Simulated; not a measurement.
# AgPt (R-3m): relaxation of cell and atoms with LDA

Aim: the relaxation of cell and atoms of AgPt with LDA.

Everything below comes from runs of the program. Logs are shortened: lines on timing, memory, paths and dates and some standing lists are left out, and cuts for length are marked.

**1. The structure**

It takes space group R-3m (No. 166, trigonal). Conventional cell: a = 2.795 Å, b = 2.795 Å, c = 14.239 Å, α = 90.00°, β = 90.00°, γ = 120.00°. Around Pt (site symmetry -3m) lie 6 Pt at 2.80 Å and 6 Ag at 2.87 Å. Around Ag (site symmetry -3m) lie 6 Ag at 2.80 Å and 6 Pt at 2.87 Å.

The cell comes from a database or a generator and needn't be the stable form of this composition.

**2. Relaxation of cell and atoms, LDA, spin-orbit coupling, no magnetisation**

Input file input.yaml:

```yaml
crystal:
  lattice:
    - [1.3976728764, 0.8069468114, 4.7464981863]
    - [-1.3976728764, 0.8069468114, 4.7464981863]
    - [0.0, -1.6138936228, 4.7464981863]
  atoms:
    - { symbol: Pt, position: [0.5, 0.5, 0.5] }
    - { symbol: Ag, position: [0.0, 0.0, 0.0] }
hamiltonian:
  xc: lda
  pseudopotentials: { kind: paw_fr }
magnetization:
  noncollinear: true
  spin_orbit: true
kpoints:
  mp_grid: { grid: [8, 8, 8] }
scf:
  occupations: { method: fermi_dirac, width: 0.05 }
output:
  forces: true
  stress: true
  eigenvalues: true
relax:
  f_tol: 0.01
  max_steps: 40
  cell: { stress_tol: 0.05 }
```

Potentials or basis: built-in PAW.

Command:

```
$ dft run input.yaml --threads 2 --pin off --max-ram 5632MiB --backend cpu --events-out ev --progress --plain --runs-dir out
```

The log of the run:

```text
Warning: RAYON_NUM_THREADS=2 ignored (pool sized by the plan → 2); use --threads N
basis.fft_grid_basis auto: the FFT boxes are laid along the combinations [[1, 0, -1], [0, 1, -1], [0, 0, 1]] of the cell's own vectors, 2.795, 2.795 and 5.013 Å long. The dense box has 20×20×36 points. Along the cell's own vectors, as sized, it would have 36×36×36, 3.24 times as many. Of the 12 symmetry operations that the crystal satisfies within crystal.symmetry.tolerance (time reversal apart; of a slab, those that keep its plane) the dense box along the cell's own vectors carries 12, and the one as laid loses 8 of those. basis.fft_grid_basis: typed keeps the cell's own vectors: state it where this run's energies or levels are differenced outside the engine with another run's, or held beside a run that keeps those vectors.
Engine: dft, x86_64-unknown-linux-gnu
Pseudopotentials: kind: paw_fr
Pseudopotential: Pt, paw_fr, valence charge 18, recommended cutoff 420 eV (normal), Pt.paw#standard-fr
Pseudopotential: Ag, paw_fr, valence charge 19, recommended cutoff 420 eV (normal), Ag.paw#standard-fr
Functional definition: SPW92
  exchange = slater_x
  correlation = pw_c
non-collinear run that drives no moment, with spin-orbit: no starting moment large enough to seed its density (crystal.atoms[].spin), no starting occupations that ask for one, no magnetisation constraint and no magnetic field, so the semilocal B_xc is pinned to zero
Crystal: 2 atoms, lattice volume = 32.120 Å³
Basis set: ecut = 420 eV, 645 PW (Γ), FFT grids on a1−a3, a2−a3, a3
Bands: 46, of which v1, the nominal top of the filled ones, is band 37 counted from 1 (36 counted from 0)
Symmetry: 12 space group operations + 12 with time reversal
Magnetic group: BNS 166.98 (UNI 1328), of the structure as read, at distance tolerance 3.2e-5 Å
k-points: 65 of 512
Projection manifold: j_resolved (fully-relativistic pseudo-atomic orbitals)
Non-local potential: Pt, projectors of the file, l = 0: 3, l = 1: 4, l = 2: 4, l = 3: 2
Non-local potential: Ag, projectors of the file, l = 0: 3, l = 1: 4, l = 2: 4, l = 3: 2
PAW form: soft (Blöchl's): semilocal exchange-correlation on the pseudo side does not see the compensation charge
PAW frozen core: Pt, regenerated for the run's functional, and the local potential with it (the file was generated under x = pbe(κ = 0.804, μ = 0.2195149727645171), c = pbe(β = 0.06672455060314922))
PAW frozen core: Ag, regenerated for the run's functional, and the local potential with it (the file was generated under x = pbe(κ = 0.804, μ = 0.2195149727645171), c = pbe(β = 0.06672455060314922))
PAW one-centre angular grid: Pt, 590 points (default); XC on 64 Gauss nodes
PAW one-centre angular grid: Ag, 590 points (default); XC on 64 Gauss nodes
Initial density: superposition of atomic densities (chi_scale 0.1, normalization cell, long waves kept (reshape's long-wave potential 0.01 eV rms))
Initial wavefunctions: pseudopotential atomic-orbital guess
Functional: x = slater, c = lda
SCF iter   1: F=—  HF=-19740.396498 eV  |F-HF|=—  |Δ(HF+E_count)|=         —  Δρ=1.24e-1  dr2=7.92e0  dr2_m=0.00e0 (ungated)  ethr=3.10e-3  |M|=0.00e0 ∫|m|=0.00e0 μB  |m|>n=0.0e0 m-floor=0.0e0 τ_xc=0.0e0  β_m=0.30  ⟨swp⟩=7.4  Hψ=6734  notcnv=0  defer=20
preconditioner: auto → Kerker (q_TF=auto, 2.793 Å⁻¹)  [metal: Δε(μ)=0.032 eV  Ē_g=10.955 eV  σ=0.050 eV  W_gap=0.16  n_scr=16 (ndim 8)  ℏωp=30.0 eV  f_vac=0.000  D(μ)=0.86/eV (n_scr^D=2)]
spin=Noncollinear: Kerker preconditioning applied to the charge; magnetization (m_x, m_y, m_z) channels mix plain (no charge-response kernel on spin).
SCF iter   2: F=—  HF=-19739.269904 eV  |F-HF|=—  |Δ(HF+E_count)|=    1.13e0  Δρ=7.17e-2  dr2=2.74e0  dr2_m=0.00e0 (ungated)  ethr=3.10e-3  |M|=0.00e0 ∫|m|=0.00e0 μB  |m|>n=0.0e0 m-floor=0.0e0 τ_xc=0.0e0  β_m=0.49  ⟨swp⟩=2.0  Hψ=2266  notcnv=0  defer=180
preconditioner: auto → none  [insulator: Δε(μ)=0.133 eV  Ē_g=10.900 eV  σ=0.050 eV  W_gap=0.51  n_scr=16 (ndim 8)  ℏωp=30.0 eV  f_vac=0.000  D(μ)=1.09/eV (n_scr^D=2)  ε∞_Penn≈8.6]
SCF iter   3: F=—  HF=-19738.718339 eV  |F-HF|=—  |Δ(HF+E_count)|=   5.52e-1  Δρ=1.69e-2  dr2=6.68e-2  dr2_m=0.00e0 (ungated)  ethr=3.10e-3  |M|=0.00e0 ∫|m|=0.00e0 μB  |m|>n=0.0e0 m-floor=0.0e0 τ_xc=0.0e0  β_m=0.50  ⟨swp⟩=2.7  Hψ=2474  notcnv=0  defer=184
SCF iter   4: F=—  HF=-19738.715403 eV  |F-HF|=—  |Δ(HF+E_count)|=   2.94e-3  Δρ=6.16e-3  dr2=1.35e-2  dr2_m=0.00e0 (ungated)  ethr=1.81e-4  |M|=0.00e0 ∫|m|=0.00e0 μB  |m|>n=0.0e0 m-floor=0.0e0 τ_xc=0.0e0  β_m=0.56  ⟨swp⟩=2.7  Hψ=2871  notcnv=0  defer=206
SCF iter   5: F=—  HF=-19738.718815 eV  |F-HF|=—  |Δ(HF+E_count)|=   3.41e-3  Δρ=5.01e-3  dr2=1.35e-2  dr2_m=0.00e0 (ungated)  ethr=3.66e-5  |M|=0.00e0 ∫|m|=0.00e0 μB  |m|>n=0.0e0 m-floor=0.0e0 τ_xc=0.0e0  β_m=0.43  ⟨swp⟩=2.0  Hψ=2231  notcnv=0  defer=206
[... 74 lines left out ...]
SCF iter   5: F=—  HF=-19738.772766 eV  |F-HF|=—  |Δ(HF+E_count)|=   1.39e-9  Δρ=1.02e-6  dr2=8.17e-10  dr2_m=0.00e0 (ungated)  ethr=1.46e-11  |M|=0.00e0 ∫|m|=0.00e0 μB  |m|>n=0.0e0 m-floor=0.0e0 τ_xc=0.0e0  β_m=0.89  ⟨swp⟩=1.0  Hψ=1543  notcnv=0
SCF iter   6: F=—  HF=-19738.772766 eV  |F-HF|=—  |Δ(HF+E_count)|=  2.55e-10  Δρ=3.20e-7  dr2=5.11e-11  dr2_m=0.00e0 (ungated)  ethr=2.21e-12  |M|=0.00e0 ∫|m|=0.00e0 μB  |m|>n=0.0e0 m-floor=0.0e0 τ_xc=0.0e0  β_m=0.94  ⟨swp⟩=2.5  Hψ=2301  notcnv=0
SCF iter   7: F=-19738.772766 eV  HF=-19738.772766 eV  |F-HF|=3.64e-12  |Δ(HF+E_count)|=  1.82e-11  Δρ=1.05e-7  dr2=1.81e-12  dr2_m=0.00e0 (ungated)  ethr=1.00e-12  |M|=0.00e0 ∫|m|=0.00e0 μB  |m|>n=0.0e0 m-floor=0.0e0 τ_xc=0.0e0  ⟨swp⟩=5.0  Hψ=5438  notcnv=0
SCF 6 converged in 7 iterations: F = -19738.772766 eV  dr2 = 1.81e-12
relax step   6: F+E_penalty+E_count = -19738.77276643 eV  Δ(F+E_penalty+E_count) = +4.119e-4 eV  max|allowed force component| = 3.366e-29 eV/Å  Δτ_max = 0.0000 Å  P = +0.009 GPa  Ω = 30.433 Å³  stress off target by 1.13e-2 GPa  SCF on the basis re-selected at this cell (its energy is not comparable with the rows above)  (7 SCF iters)
basis re-selected at this cell: Δ(F+E_penalty+E_count) = +4.119e-4 eV, ΔP = +0.008 GPa vs the last step (what re-selecting the basis moved, of the pressure what is left beyond the Pulay correction that the steps carried, after the strain that the cell walked since its last selection, with what the two solves' SCF thresholds leave and, on support functions, any second-order correction that the steps lacked; it is no measure of the basis error at this ecutwfc). This SCF's stress stands 1.13e-2 GPa from its target on what of the cell is left free (relax.cell.stress_tol is 5.00e-2 GPa) and its largest allowed force component is 3.37e-29 eV/Å (relax.f_tol is 1.00e-2 eV/Å): within both
SCF converged after 7 iterations
Magnetization: |M| = 0.0000 μB,  M = (+0.0000, +0.0000, +0.0000) μB
Absolute magnetization: 0.0000 μB (∫|m|)
  site 0: m = (+0.0000, +0.0000, +0.0000) μB, |m| = 0.0000 μB  (R = 1.14 Å)
  site 1: m = (+0.0000, +0.0000, +0.0000) μB, |m| = 0.0000 μB  (R = 1.14 Å)
Free energy (F): -19738.772766 eV
Harris-Foulkes:  -19738.772766 eV  (|F-HF|=3.64e-12)
Internal energy: -19738.755604 eV  (E = F + TS)
E sigma→0 (E₀):  -19738.764185 eV
Entropy (-TS):   -0.017162 eV (-8.581 meV/atom)
Fermi energy:    20.959282 eV
--- Per-component energies (eV) ---
  E_band       = -337.462433
  E_kinetic    = 1167.408355
  E_local      = -3502.151645  (includes V_loc(G=0)·N_el)
  E_nonlocal   = 279.966763
  E_hartree    = 1479.210701
  E_xc         = -445.400388
  E_vxc        = -539.136477  (∫ρ·V_xc dr)
  E_paw        = -12974.082221  (= ΣΔE_a)
  E_vpaw       = -701.971267  (= ΣTr[D̂ρ^β])
  E_aug_tail   = 0.000379  (compensation charges beyond the density's cutoff)
  E_ewald      = -5744.909072
  E_core_change = 1.201524  (= ΣΔE_core)
  E_smearing   = -0.017162  (= −TS)
  E_closure    = 0.000000  (closes the sum)
  Σ components = -19738.772766   (vs F -19738.772766, Δ=0.00e0)
--- Forces (eV/Å), atoms counted from 1 ---
  atom   1  Pt     0.00000000     0.00000000     0.00000000
  atom   2  Ag     0.00000000     0.00000000    -0.00000000
  max |Σ_I F_I| component: 6.73e-29 eV/Å
--- Stress (GPa, compression-positive) ---
        0.011287       0.000000      -0.000000
        0.000000       0.011287      -0.000000
       -0.000000      -0.000000       0.004190
  P = ⅓ Tr σ = 0.0089 GPa (0.089 kbar)
--- Band table (eV; the first three rows and the last of 65) ---
  k-point 0: bands = ["-77.1449", "-77.1449", "-70.6730", "-70.6730", "-42.4601", "-42.4601", "-37.7611", "-37.7611", "-32.6057", "-32.6057", "-32.5316", "-32.5316", "-27.2481", "-27.2481", "-27.2233", "-27.2233", "11.6669", "11.6669", "14.0467", "14.0467", "15.9857", "15.9857", "16.3051", "16.3051", "16.5316", "16.5316", "16.6873", "16.6873", "17.1392", "17.1392", "18.1231", "18.1231", "18.6915", "18.6915", "20.1382", "20.1382", "20.3155", "20.3155", "20.8020", "20.8020", "25.9279", "25.9279", "36.0176", "36.0176", "36.7008", "36.7008"]
  k-point 1: bands = ["-77.1412", "-77.1412", "-70.6696", "-70.6696", "-42.4711", "-42.4711", "-37.7707", "-37.7707", "-32.6111", "-32.6111", "-32.5531", "-32.5531", "-27.2822", "-27.2822", "-27.2464", "-27.2464", "12.2158", "12.2158", "14.4367", "14.4367", "15.9370", "15.9370", "16.3939", "16.3939", "16.5384", "16.5384", "16.7361", "16.7361", "17.1245", "17.1245", "17.8368", "17.8368", "18.7102", "18.7102", "18.8589", "18.8589", "20.3427", "20.3427", "22.5714", "22.5714", "26.0392", "26.0392", "36.3629", "36.3629", "37.2094", "37.2094"]
  k-point 2: bands = ["-77.1324", "-77.1324", "-70.6614", "-70.6614", "-42.4977", "-42.4977", "-37.7942", "-37.7942", "-32.6418", "-32.6418", "-32.5868", "-32.5868", "-27.4088", "-27.4088", "-27.2559", "-27.2559", "13.5870", "13.5870", "15.0209", "15.0209", "15.8331", "15.8331", "16.0064", "16.0064", "16.5563", "16.5563", "17.0419", "17.0419", "17.3771", "17.3771", "17.4848", "17.4848", "18.3278", "18.3278", "19.4876", "19.4876", "20.0999", "20.0999", "24.2779", "24.2779", "27.1775", "27.1775", "32.7515", "32.7515", "35.9536", "35.9536"]
  k-point 64: bands = ["-77.1449", "-77.1449", "-70.6731", "-70.6731", "-42.4597", "-42.4597", "-37.7613", "-37.7613", "-32.6035", "-32.6035", "-32.5315", "-32.5315", "-27.2535", "-27.2535", "-27.2235", "-27.2235", "12.8824", "12.8824", "14.0049", "14.0049", "16.0794", "16.0794", "16.1664", "16.1664", "16.5589", "16.5589", "16.9452", "16.9452", "17.0773", "17.0773", "17.5470", "17.5470", "17.7808", "17.7808", "18.2738", "18.2738", "19.8129", "19.8129", "20.4214", "20.4214", "32.5005", "32.5005", "33.8900", "33.8900", "36.9935", "36.9935"]
--- Relaxed structure (5 steps of the walk, 4 accepted, 1 SCFs on fresh bases) ---
  F+E_penalty+E_count = -19738.77276643 eV   max|allowed force component| = 3.366e-29 eV/Å   (the final SCF, on the basis selected at the relaxed cell)
  cell:  # Å, volume = 30.4332 Å³
    - [1.3765084177848268, 0.7947275055498555, 4.636589021879018]
    - [-1.3765084177848268, 0.7947275055498555, 4.636589021879018]
    - [-5.748452516155526e-36, -1.5894550110997117, 4.636589021879018]
  atoms:
    - { symbol: Pt, position: [0.49999999999999994, 0.49999999999999994, 0.49999999999999994] }
    - { symbol: Ag, position: [-2.0983608049662862e-35, 2.20774771151196e-35, -1.9391983784200848e-36] }
```

It took 1.8 min on 2 threads of Intel Xeon at 2.50GHz (Skylake/Cascade Lake), shared host; peak memory 0.56 GiB.

What came out:

| Item | Value |
| --- | --- |
| Free energy | -19738.7728 eV |
| Relaxed volume | 15.22 Å³/atom |
| Relaxed cell | a = 4.901 Å, b = 4.901 Å, c = 4.901 Å, α = 32.62°, β = 32.62°, γ = 32.62° |
| Space group after relaxing (to 0.05 Å) | R-3m (No. 166) |
| Energy gained by relaxing | 28.2 meV/atom |
| Ionic steps | 5 |
| Pressure after relaxing | 0.0 GPa |
| Band gap on the k mesh | none (metal or under the smearing width) |

Step by step:
| step | energy change (eV) | largest force (eV/Å) | volume (Å³) |
| --- | --- | --- | --- |
| 1 | 0.0000 | 0.0000 | 32.12 |
| 2 | -0.0551 | 0.0000 | 30.70 |
| 3 | -0.0567 | 0.0000 | 30.40 |
| 4 | -0.0567 | 0.0000 | 30.43 |
| 5 | -0.0563 | 0.0000 | 30.43 |

Final structure:
```
Pt Ag
1.0
     1.37651    0.79473    4.63659
    -1.37651    0.79473    4.63659
     0.00000   -1.58946    4.63659
Pt Ag
1 1
Direct
  0.50000 0.50000 0.50000
  0.00000 0.00000 0.00000
```

Caveat: the plane-wave basis is chosen anew once the cell has moved, so the energies of steps on either side of that aren't comparable; the PAW data sets come from PBE, with cores solved anew for the run's functional, which leaves a small shift of forces and pressure.
